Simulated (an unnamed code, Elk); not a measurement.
# Response of MgTe to small distortions

```
CELL_PARAMETERS angstrom
4.54000 0.00000 0.00000
-2.27000 3.93176 0.00000
0.00000 0.00000 7.39500
ATOMIC_POSITIONS crystal
Mg 0.33333 0.66667 0.00000
Mg 0.66667 0.33333 0.50000
Te 0.33333 0.66667 0.37000
Te 0.66667 0.33333 0.87000
```

Atoms are numbered in the order listed.

The cell is COD entry 1538744, as deposited and not checked against the literature; nothing was relaxed.

No spin–orbit coupling, which matters for the heavy atoms here.

Computed with Elk 11.2.3 with local patches, DFT, PBE, all-electron APW+lo, Dirac cores, scalar-relativistic bands.

Sampling and basis: a Γ-centred 7×7×4 k mesh, Fermi–Dirac smearing of 0.0544 eV, R·Kmax = 8 on the mean sphere radius, lmax = 10, no spin polarisation; local orbitals for empty d or f shells were added to the species files; the unnamed code's LAPW agrees with Elk's plain run of this crystal within 0.15 eV in the gap (where the two part, Elk's levels and gaps are left out).

x, y and z are the Cartesian axes of the cell as listed; fractional coordinates follow a strain, and an engineering shear is twice the off-diagonal strain component.

With equal xy, yz and zx engineering shear strains of -3 %: gap on the k mesh 2.54 → 2.46 eV.

Question: With this change (equal xy, yz and zx engineering shear strains of -1 %), what becomes of the gap?

Answer: Gap on the k mesh 2.54 → 2.52 eV.

Question: With this change (equal xy, yz and zx engineering shear strains of +2 %), what becomes of the gap?

Answer: Gap on the k mesh 2.54 → 2.50 eV.

Question: With this change (equal xy, yz and zx engineering shear strains of -2 %), what becomes of the gap?

Answer: Gap on the k mesh 2.54 → 2.49 eV.

Wall time of the runs with 4 atoms in the input: unnamed code, 1.7 min. They ran on one thread of Arm Neoverse V1 or Intel Xeon 6975P-C (Granite Rapids), where recorded. Some hosts were shared with other jobs. The unnamed code was a development build.
